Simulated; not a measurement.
# Sr2HN: a single-point run

Aim: a sound single-point run of Sr2HN. The structure is shown as the input types it.

Method: DFT, PBEsol, PAW with the program's default frozen-core files, scalar-relativistic (as first typed).

## (1) Starting point

It takes space group R-3m (No. 166, trigonal). The conventional cell has a = 3.813 Å, b = 3.813 Å, c = 18.907 Å, α = 90.00°, β = 90.00°, γ = 120.00°. Sr (site symmetry 3m) is surrounded by 3 N at 2.59 Å and 3 H at 2.84 Å. H (site symmetry -3m) has 6 Sr at 2.84 Å as nearest neighbours. Around N (site symmetry -3m) lie 6 Sr at 2.59 Å.

Coordinates:

```
CELL_PARAMETERS angstrom
1.90675 1.10086 6.30226
-1.90675 1.10086 6.30226
0.00000 -2.20172 6.30226
ATOMIC_POSITIONS crystal
Sr 0.76126 0.76126 0.76126
Sr 0.23874 0.23874 0.23874
H 0.00000 0.00000 0.00000
N 0.50000 0.50000 0.50000
```

## (2) The calculation

Contents of input.yaml:

```yaml
crystal:
  lattice:
    - [1.9067488437, 1.1008619582, 6.302261]
    - [-1.9067488437, 1.1008619582, 6.302261]
    - [0.0, -2.2017239164, 6.302261]
  atoms:
    - { symbol: Sr, position: [0.76125588, 0.76125588, 0.76125588] }
    - { symbol: Sr, position: [0.23874412, 0.23874412, 0.23874412] }
    - { symbol: H, position: [0.0, 0.0, 0.0] }
    - { symbol: "N", position: [0.5, 0.5, 0.5] }
kpoints:
  mp_grid: { grid: [9, 9, 9] }
  band_path:
    path:
      - [0.0, 0.0, 0.0]
      - [0.5, 0.5, 0.5]
      - [0.8129918931, 0.1870081069, 0.5]
      - [0.5, -0.1870081069, 0.1870081069]
      - [0.5, 0.0, 0.0]
      - [0.0, 0.0, 0.0]
      - [0.3435040535, -0.3435040535, 0.0]
      - [0.6564959465, 0.0, 0.3435040535]
      - [0.5, 0.0, 0.5]
    npoints: 14
scf:
  occupations: { method: fixed }
  max_iter: 80
hamiltonian:
  xc: pbesol
  pseudopotentials: { kind: paw }
output:
  forces: true
  stress: true
  eigenvalues: true
  efg: { contact_densities: true }
  populations: true
```

Launch:

```console
> dft run input.yaml --threads 1 --pin off --max-ram 4096MiB --backend cpu --events-out ev --progress --plain --runs-dir out
```

**Question.** How will this run end, and is anything wrong with its input?

The run converged and reported no error, with warnings (gradients without spin orbit). Convergence says nothing about whether the input makes sense.

Fixed occupations are right only where a gap separates filled from empty bands at every k-point. This system has one (1.84 eV on the mesh), so they are sound here.

The occupations need no remedy; a run with other occupations serves as a check.

Time and hardware: of two timed runs behind this (inputs of 4 atoms), the shorter took 11 s of wall time and the longer 23 s, on one thread of Arm Neoverse V2. The hosts were shared, and the program was a development build.
